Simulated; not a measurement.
**Cu2O with a defect (P on an O site): a single-point run**

The task is a single point on Cu2O with a defect (P on an O site) that gives the gradients at the nuclei.

The COD entry's cell or inner coordinates are ideal or old and differ from later refinements, so a difference from it is no clean test against experiment.

Program: an electronic-structure code. Level of theory: DFT, PBE, plane-wave PAW, default files, scalar-relativistic. These are calculated values, not measurements.

## Step 1: Starting point

It takes space group I-43m (No. 217, cubic). Conventional cell: a = 8.520 Å, b = 8.520 Å, c = 8.520 Å, α = 90.00°, β = 90.00°, γ = 90.00°. Cu (site symmetry 3m) is surrounded by 1 P at 1.84 Å and 1 O at 1.84 Å. Around Cu (site symmetry m) lie 2 O at 1.84 Å. Around P (site symmetry -43m) lie 4 Cu at 1.84 Å. O (site symmetry -42m) is surrounded by 4 Cu at 1.84 Å. O (site symmetry 3m) is surrounded by 4 Cu at 1.84 Å.

Structure file:

```cif
data_structure
_symmetry_space_group_name_H-M 'I-43m'
_symmetry_Int_Tables_number 217
_cell_length_a 8.5200
_cell_length_b 8.5200
_cell_length_c 8.5200
_cell_angle_alpha 90.000
_cell_angle_beta 90.000
_cell_angle_gamma 90.000
_cell_volume 618.47
loop_
_atom_site_label
_atom_site_type_symbol
_atom_site_symmetry_multiplicity
_atom_site_Wyckoff_symbol
_atom_site_fract_x
_atom_site_fract_y
_atom_site_fract_z
_atom_site_occupancy
Cu1 Cu 8 c 0.12500 0.12500 0.12500 1
Cu2 Cu 24 g 0.12500 0.12500 0.62500 1
P1 P 2 a 0.00000 0.00000 0.00000 1
O1 O 6 b 0.00000 0.00000 0.50000 1
O2 O 8 c 0.25000 0.25000 0.25000 1
```

## Step 2: The run

File input.yaml:

```yaml
crystal:
  lattice:
    - [-4.26, 4.26, 4.26]
    - [4.26, -4.26, 4.26]
    - [4.26, 4.26, -4.26]
  atoms:
    - { symbol: Cu, position: [0.25, 0.25, 0.25] }
    - { symbol: Cu, position: [0.75, 0.75, 0.25] }
    - { symbol: Cu, position: [0.75, 0.25, 0.75] }
    - { symbol: Cu, position: [0.25, 0.75, 0.75] }
    - { symbol: Cu, position: [0.75, 0.5, 0.5] }
    - { symbol: Cu, position: [0.25, 0.0, 0.5] }
    - { symbol: Cu, position: [0.25, 0.5, 0.0] }
    - { symbol: Cu, position: [0.75, 0.0, 0.0] }
    - { symbol: Cu, position: [0.5, 0.5, 0.75] }
    - { symbol: Cu, position: [0.0, 0.0, 0.75] }
    - { symbol: Cu, position: [0.0, 0.5, 0.25] }
    - { symbol: Cu, position: [0.5, 0.0, 0.25] }
    - { symbol: Cu, position: [0.5, 0.75, 0.5] }
    - { symbol: Cu, position: [0.0, 0.25, 0.5] }
    - { symbol: Cu, position: [0.0, 0.75, 0.0] }
    - { symbol: Cu, position: [0.5, 0.25, 0.0] }
    - { symbol: P, position: [0.0, 0.0, 0.0], spin: 1.0 }
    - { symbol: O, position: [0.5, 0.5, 0.0] }
    - { symbol: O, position: [0.5, 0.0, 0.5] }
    - { symbol: O, position: [0.0, 0.5, 0.5] }
    - { symbol: O, position: [0.5, 0.5, 0.5] }
    - { symbol: O, position: [0.0, 0.0, 0.5] }
    - { symbol: O, position: [0.0, 0.5, 0.0] }
    - { symbol: O, position: [0.5, 0.0, 0.0] }
magnetization:
  spin_polarized: true
kpoints:
  mp_grid: { grid: [3, 2, 4] }
scf:
  occupations: { method: fermi_dirac, width: 0.01 }
  max_iter: 75
hamiltonian:
  xc: pbe
  pseudopotentials: { kind: paw }
output:
  forces: true
  stress: true
  populations: true
  efg:
    quadrupole_moments_barn: { Cu: -0.22, O: -0.02558 }
    contact_densities: true
```

On the command line:

```
$ dft run input.yaml --threads 4 --pin off --max-ram 8192MiB --backend cpu --events-out ev --progress --plain --runs-dir out
```

Q: Will this input give a usable result? If not, why, and what should change?

The run converged and reported no error, with warnings (filled band counts differ across k points, seeded moment not kept, symmetry narrowed by mesh). It gives a largest force of 5.7 eV/Å, which is large; a structure far from rest gives such values too, whatever the setting.

Look at the input: kpoints.mp_grid.grid is [3, 2, 4]. The risk: uneven k-mesh. It still converged here, which does not make the setting sound.

The test: set kpoints.mp_grid.grid to [3, 3, 3].

Of two timed runs behind this (inputs of 24 atoms), the shorter took 22 s of wall time and the longer 83 s, on 4 threads of Intel Xeon at 2.8 GHz (Skylake/Cascade Lake). The hosts were shared, so the times are rough. The program was a development build.
